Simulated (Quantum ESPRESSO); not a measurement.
## CuPt under changes of volume

One of the cells (13.644 Å³/atom); the others are scaled copies at fixed shape and fractional positions:

```xyz
2
Lattice="1.3623 0.7865 4.2445 -1.3623 0.7865 4.2445 0.0000 -1.5730 4.2445" Properties=species:S:1:pos:R:3 pbc="T T T"
Pt    0.0000    0.0000    6.3667
Cu    0.0000    0.0000    0.0000
```

The cell comes from a database or a generator and needn't be the stable form of this composition.

- Program: Quantum ESPRESSO 7.5
- Functional: PBE
- Potentials or basis: SSSP 1.3 efficiency PBE
- Cutoff: 748 eV
- Density cutoff: 5987 eV
- k mesh: 11 × 11 × 11
- Occupations: fermi-dirac, width 0.05 eV
- Spin: no spin polarisation

| volume (Å³/atom) | energy over the lowest point (meV/atom) | pressure (GPa) |
| --- | --- | --- |
| 12.825 | 71.68 | 21.3 |
| 13.098 | 40.18 | 15.2 |
| 13.371 | 18.47 | 9.8 |
| 13.644 | 5.41 | 5.0 |
| 13.916 | 0.00 | 0.8 |
| 14.189 | ? | ? |
| 14.462 | 8.77 | -6.3 |

Task: What does the run at 14.189 Å³/atom give?

Result: Energy over the lowest point 1.38 meV/atom; pressure -3.0 GPa.

Worked out: A Birch-Murnaghan fit of order 3 (a polynomial in V^(-2/3)) to the other rows has its minimum at 13.99 Å³/atom with B0 = V·E''(V) = 197 GPa and B' = 5.2 at fixed shape and positions, which overstates the stiffness. It gives 1.38 meV/atom at 14.189 Å³/atom, against the run's 1.38, and -dE/dV = -2.6 GPa, against -3.0.

Energies are extrapolated to zero smearing.

Run times: 7 timed runs behind this (PBE single point; inputs of 2 atoms) needed 98 s to 2.6 min of wall time each (median 2.4 min), on one thread of Arm Neoverse V2. Launch command: `OMP_NUM_THREADS=1 pw.x -in pw.in > pw.out`. The hosts were shared with other jobs, which can slow a run.
